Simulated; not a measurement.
**LaAlGe (I4_1md): a single-point run**

Aim: a sound single-point run of LaAlGe (I4_1md). The structure is shown as the input types it.

Computed with an electronic-structure code (DFT PBE, spin-orbit coupling, plane waves, PAW, unless a step's input says otherwise).

2 further runs of the same task are left out: 1 for a known fault of the program, 1 that didn't finish. Runs told in other sessions of the task aren't counted.

## 1. The starting structure

Symmetry: I4_1md, No. 109, tetragonal system. The conventional cell has a = 4.372 Å, b = 4.372 Å, c = 14.860 Å, α = 90.00°, β = 90.00°, γ = 90.00°. La (site symmetry 2mm) has 6 Al at 3.30 to 3.33 Å and 6 Ge at 3.30 to 3.33 Å in its first shell of neighbours. Al (site symmetry 2mm) is surrounded by 3 Ge at 2.48 to 2.51 Å. Ge (site symmetry 2mm) is surrounded by 3 Al at 2.48 to 2.51 Å.

As a file:

```cif
data_structure
_symmetry_space_group_name_H-M 'P 1'
_symmetry_Int_Tables_number 1
_cell_length_a 8.0474
_cell_length_b 8.0474
_cell_length_c 8.0474
_cell_angle_alpha 148.473
_cell_angle_beta 148.473
_cell_angle_gamma 45.188
_cell_volume 142.05
loop_
_atom_site_label
_atom_site_type_symbol
_atom_site_fract_x
_atom_site_fract_y
_atom_site_fract_z
_atom_site_occupancy
La1 La 0.74940 0.74940 0.00000 1
La2 La 0.49940 0.99940 0.50000 1
Al1 Al 0.33286 0.33286 0.00000 1
Al2 Al 0.08286 0.58286 0.50000 1
Ge1 Ge 0.16604 0.16604 0.00000 1
Ge2 Ge 0.91604 0.41604 0.50000 1
```

## 2. Running it

input.yaml

```yaml
crystal:
  lattice:
    - [-2.1862368831, 2.1862368831, 7.429803656]
    - [2.1862368831, -2.1862368831, 7.429803656]
    - [2.1862368831, 2.1862368831, -7.429803656]
  atoms:
    - { symbol: La, position: [0.7493983397, 0.7493983397, 0.0] }
    - { symbol: La, position: [0.4993983397, -0.0006016603, 0.5] }
    - { symbol: Al, position: [0.3328623739, 0.3328623739, 0.0] }
    - { symbol: Al, position: [0.0828623739, 0.5828623739, 0.5] }
    - { symbol: Ge, position: [0.1660392863, 0.1660392863, 0.0] }
    - { symbol: Ge, position: [0.9160392863, 0.4160392863, 0.5] }
basis:
  ecutwfc: 420
  ecutrho_ratio: 4
kpoints:
  mp_grid: { grid: [10, 10, 10] }
hamiltonian:
  xc: pbe
scf:
  occupations: { method: gaussian, width: 0.05 }
  convergence: { dr2_threshold: 1.0e-16 }
  max_iter: 80
output:
  forces: true
  stress: true
magnetization:
  noncollinear: true
  spin_orbit: true
```

The run is started by

```
$ dft run input.yaml --threads 4 --pin off --max-ram 7168MiB --backend cpu --events-out ev --progress --plain --runs-dir out
```

**Question.** How will this run end, and is anything wrong with its input?

This run ends as converged. That alone doesn't make the input a sound one.

In the input, scf.convergence.dr2_threshold is 1.0e-16. What could go wrong: threshold needlessly tight. Once met, so tight a threshold does no harm; it costs cycles.

Run again and compare: delete scf.convergence.dr2_threshold (the default then holds).

Run times: of two timed runs behind this (inputs of 6 atoms), the shorter took 37 s of wall time and the longer 7.1 min, on 4 threads of AMD EPYC 9R45 (Zen 5) or Intel Xeon Platinum 8259CL (Skylake/Cascade Lake). The hosts were shared, and the program was a development build.
